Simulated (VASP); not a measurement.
The system is NiI2.

```
CELL_PARAMETERS angstrom
1.94750 1.12439 6.54333
-1.94750 1.12439 6.54333
0.00000 -4.49756 13.08666
ATOMIC_POSITIONS crystal
Ni 0.00000 0.00000 0.00000
Ni 0.00000 0.00000 0.50000
I 0.25000 0.25000 0.12500
I 0.75000 0.75000 0.37500
I 0.25000 0.25000 0.62500
I 0.75000 0.75000 0.87500
```

Base run:

- Program: VASP 6.6.1
- Functional: PBEsol
- Potentials or basis: VASP PAW PBE potentials, release 64 (Ni, I)
- Cutoff: 520 eV
- k mesh: 7 × 7 × 4
- Occupations: gaussian, width 0.05 eV
- Spin: collinear spin, ferromagnetic start
- Starting moments: [1.0, 1.0, 0.0, 0.0, 0.0, 0.0] μB
- Hubbard terms: Ni d U = 5.5 eV

Its results: band gap on the k mesh 1.01 eV; pressure -1.6 GPa; net moment 4.00 μB per cell; site moments Ni +1.53; I +0.16 μB; largest force 0.741 eV/Å.

Question: The run is repeated on the same cell with these changes: spin from collinear spin, ferromagnetic start to collinear spin, antiferromagnetic start; moments at the start from [1.0, 1.0, 0.0, 0.0, 0.0, 0.0] to [1.0, -1.0, 0.0, 0.0, 0.0, 0.0]. What comes out?

Answer: Band gap on the k mesh 1.27 eV; pressure -1.7 GPa; net moment 0.00 μB per cell; site moments Ni +1.53, -1.53; I +0.05, -0.05 μB; largest force 0.718 eV/Å.

Caveats: the PAW data sets were made with another functional, which shifts forces and pressure a little; spin-orbit coupling is left out, which moves the levels of the heavy elements; an odd mesh through Γ misses points on the zone boundary, where band edges often lie.

Time and hardware: of two timed runs behind this (PBEsol+U single point; inputs of 6 atoms), the shorter took 66 min of wall time and the longer 74 min, on one MPI rank of Intel Xeon Platinum 8259CL (Skylake/Cascade Lake). Launch command: `mpirun -np 1 vasp_std > vasp.out`. The hosts were shared with other jobs.
